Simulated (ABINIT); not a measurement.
# Nb (Fm-3m) in ABINIT: a series of runs, part 2 of 2

ABINIT 10.8.3 (patched build).

### Step 4. Equation of state, r2SCAN

The input, run.abi:

```
# Datasets: one volume each
ndtset 7
getwfk -1
scalecart1 3*0.9795861087
scalecart2 3*0.9864848297
scalecart3 3*0.9932883884
scalecart4 3*1.0000000000
scalecart5 3*1.0066227096
scalecart6 3*1.0131594038
scalecart7 3*1.0196128224

# Pseudopotentials
pp_dirpath "./"
pseudos "Nb.GGA_PBE-JTH.xml"

# Structure
acell 3*1.0 Angstrom
rprim
     0.0000000000     2.1150000000     2.1150000000
     2.1150000000     0.0000000000     2.1150000000
     2.1150000000     2.1150000000     0.0000000000
ntypat 1
znucl 41
natom 1
typat 1
xred
     0.0000000000     0.0000000000     0.0000000000

# Plane-wave basis
ecut 517.016339 eV
pawecutdg 38.0

# k points
kptopt 1
ngkpt 11 11 11
nshiftk 1
shiftk 0.0 0.0 0.0

# Exchange and correlation
ixc -497498
usekden 1
pawxcdev 0

# Bands and occupations
nband 11
occopt 3
tsmear 0.00183747

# SCF cycle
nstep 100
tolvrs 1.0e-7

# Output
iomode 3
prtwf 1
prtden 0
prteig 0
prtebands 0
enunit 1
```

Potentials or basis: JTH PAW PBE v2.0.

The run is started by

```console
$ abinit run.abi > log 2>&1
```

run.abo:

```text
.Version 10.8.3 of ABINIT
 DATASET    1 : space group Fm -3 m (#225); Bravais cF (face-center cubic)
================================================================================
 Values of the parameters that define the memory need for DATASET  1.
     intxc =       0    ionmov =       0      iscf =      17    lmnmax =      18
     lnmax =       6     mgfft =      24  mpssoang =       3    mqgrid =    3001
     natom =       1  nloc_mem =       2    nspden =       1   nspinor =       1
    nsppol =       1      nsym =      48    n1xccc =       1    ntypat =       1
    occopt =       3   xclevel =       2
       mpw =         495          nfft =       13824          nkpt =          56
 PAW method is used; the additional fine FFT grid is defined by:
   mgfftf=        32    nfftf =     32768
================================================================================
================================================================================
[... 71 lines left out ...]
 DATASET    7 : space group Fm -3 m (#225); Bravais cF (face-center cubic)
================================================================================
 Values of the parameters that define the memory need for DATASET  7.
     intxc =       0    ionmov =       0      iscf =      17    lmnmax =      18
     lnmax =       6     mgfft =      24  mpssoang =       3    mqgrid =    3001
     natom =       1  nloc_mem =       2    nspden =       1   nspinor =       1
    nsppol =       1      nsym =      48    n1xccc =       1    ntypat =       1
    occopt =       3   xclevel =       2
       mpw =         550          nfft =       13824          nkpt =          56
 PAW method is used; the additional fine FFT grid is defined by:
   mgfftf=        32    nfftf =     32768
================================================================================
================================================================================

--------------------------------------------------------------------------------
------------- Echo of variables that govern the present computation ------------
--------------------------------------------------------------------------------
 -outvars: echo values of preprocessed input variables --------
            acell      1.8897261259E+00  1.8897261259E+00  1.8897261259E+00 Bohr
              amu      9.29063800E+01
             ecut      1.90000000E+01 Hartree
           enunit           1
           getwfk          -1
                       outvar_i_n : Printing only first  50 k-points.
[... 115 lines left out ...]
 Compensation charge density is not taken into account in XC energy/potential

   2.03574856E+02                                ecore*ucvol(ha*bohr**3)
--------------------------------------------------------------------------------

================================================================================

--- !BeginCycle
iteration_state: {dtset: 1, }
solver: {iscf: 17, nstep: 100, nline: 4, wfoptalg: 10, }
tolerances: {tolvrs: 1.00E-07, }
...
[... 1181 lines left out ...]
-Cartesian components of stress tensor (GPa)         [Pressure= -1.0869E+01 GPa]
- sigma(1 1)=  1.08687649E+01  sigma(3 2)=  0.00000000E+00
- sigma(2 2)=  1.08687649E+01  sigma(3 1)=  0.00000000E+00
- sigma(3 3)=  1.08687649E+01  sigma(2 1)=  0.00000000E+00

== END DATASET(S) ==============================================================
================================================================================

 -outvars: echo values of variables after computation  --------
            acell      1.8897261259E+00  1.8897261259E+00  1.8897261259E+00 Bohr
           etotal1    -4.3677385924E+01
           etotal2    -4.3677918065E+01
           etotal3    -4.3678120537E+01
           etotal4    -4.3678028966E+01
           etotal5    -4.3677667264E+01
           etotal6    -4.3677066272E+01
           etotal7    -4.3676239804E+01
            fcart1    -0.0000000000E+00 -0.0000000000E+00 -0.0000000000E+00
            fcart2    -0.0000000000E+00 -0.0000000000E+00 -0.0000000000E+00
            fcart3    -0.0000000000E+00 -0.0000000000E+00 -0.0000000000E+00
            fcart4    -0.0000000000E+00 -0.0000000000E+00 -0.0000000000E+00
            fcart5    -0.0000000000E+00 -0.0000000000E+00 -0.0000000000E+00
            fcart6    -0.0000000000E+00 -0.0000000000E+00 -0.0000000000E+00
            fcart7    -0.0000000000E+00 -0.0000000000E+00 -0.0000000000E+00
            rprim1     0.0000000000E+00  2.0718246199E+00  2.0718246199E+00
                       2.0718246199E+00  0.0000000000E+00  2.0718246199E+00
                       2.0718246199E+00  2.0718246199E+00  0.0000000000E+00
[... 17 lines left out ...]
                       2.1564811194E+00  2.1564811194E+00  0.0000000000E+00
           strten1    -2.7241945308E-04 -2.7241945308E-04 -2.7241945308E-04
                       0.0000000000E+00  0.0000000000E+00  0.0000000000E+00
           strten2    -1.3585576047E-04 -1.3585576047E-04 -1.3585576047E-04
                       0.0000000000E+00  0.0000000000E+00  0.0000000000E+00
           strten3    -1.3553339481E-05 -1.3553339481E-05 -1.3553339481E-05
                       0.0000000000E+00  0.0000000000E+00  0.0000000000E+00
           strten4     9.6010162954E-05  9.6010162954E-05  9.6010162954E-05
                       0.0000000000E+00  0.0000000000E+00  0.0000000000E+00
           strten5     1.9555038378E-04  1.9555038378E-04  1.9555038378E-04
                       0.0000000000E+00  0.0000000000E+00  0.0000000000E+00
           strten6     2.8605653633E-04  2.8605653633E-04  2.8605653633E-04
                       0.0000000000E+00  0.0000000000E+00  0.0000000000E+00
           strten7     3.6942181083E-04  3.6942181083E-04  3.6942181083E-04
                       0.0000000000E+00  0.0000000000E+00  0.0000000000E+00
 Calculation completed.
```

What came out:

* Equilibrium volume: 18.61 Å³/atom
* Bulk modulus: 165 GPa
* Pressure derivative of the bulk modulus: 3.9

Energy against volume, from the lowest point:
| volume (Å³/atom) | energy (meV/atom) |
| --- | --- |
| 17.786 | 19.99 |
| 18.165 | 5.51 |
| 18.543 | 0.00 |
| 18.922 | 2.49 |
| 19.300 | 12.33 |
| 19.679 | 28.69 |
| 20.057 | 51.18 |

Caveat: pressures at fixed basis lie under the slope of the energies; the PAW data sets were made with another functional, which shifts forces and pressure a little.

### Step 5. Summary

```tsv
level	potentials or basis	cutoff (eV)	fine-grid cutoff	V0 of scaled cells (Å³/atom)	B0 (GPa)
LDA	JTH PAW LDA v2.0	435	870.764 eV	-	-
PBEsol	JTH PAW PBE v2.0	435	870.764 eV	18.08	178
r2SCAN	JTH PAW PBE v2.0	517	1034.03 eV	18.61	165
```

Alike in all rows: task equation of state; no spin polarisation; cell as given; k mesh 11 × 11 × 11; smearing fermi-dirac 0.05 eV.

Caveats: pressures at fixed basis lie under the slope of the energies; the PAW data sets were made with another functional, which shifts forces and pressure a little (some runs); the minimum lies near or beyond the end of the volumes run (some runs).

Absolute energies hang on the potentials; compare differences alone.
